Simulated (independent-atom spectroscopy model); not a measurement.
# Ion backscattering of BaTb₂NiO₅

Material: BaTb₂NiO₅, density 7.881 g/cm³ (from a cell in the Crystallography Open Database). Simulated ion backscattering from a thin film (Rutherford cross sections with L'Ecuyer screening, mean atomic weights, no energy loss or resonances); ideal resolution, and atoms about as light as the ion give no peak.

Conditions: 2 MeV ⁷Li ions, scattering angle 170°.

```tsv
energy (keV)	assignment	relative intensity	kinematic factor	cross section (b/sr)
309	O	2.5	0.1544	0.124
1242	Ni	9.2	0.6208	2.24
1633	Ba	37.2	0.8163	9.08
1678	Tb	100.0	0.8392	12.2
```

Q: How do the shares of the listed intensity compare with the atomic fractions?

A: Tb: 67.2 % of the intensity, 22.2 % of the atoms; Ba: 25.0 % of the intensity, 11.1 % of the atoms; Ni: 6.2 % of the intensity, 11.1 % of the atoms; O: 1.7 % of the intensity, 55.6 % of the atoms. The Rutherford cross section grows roughly as Z².
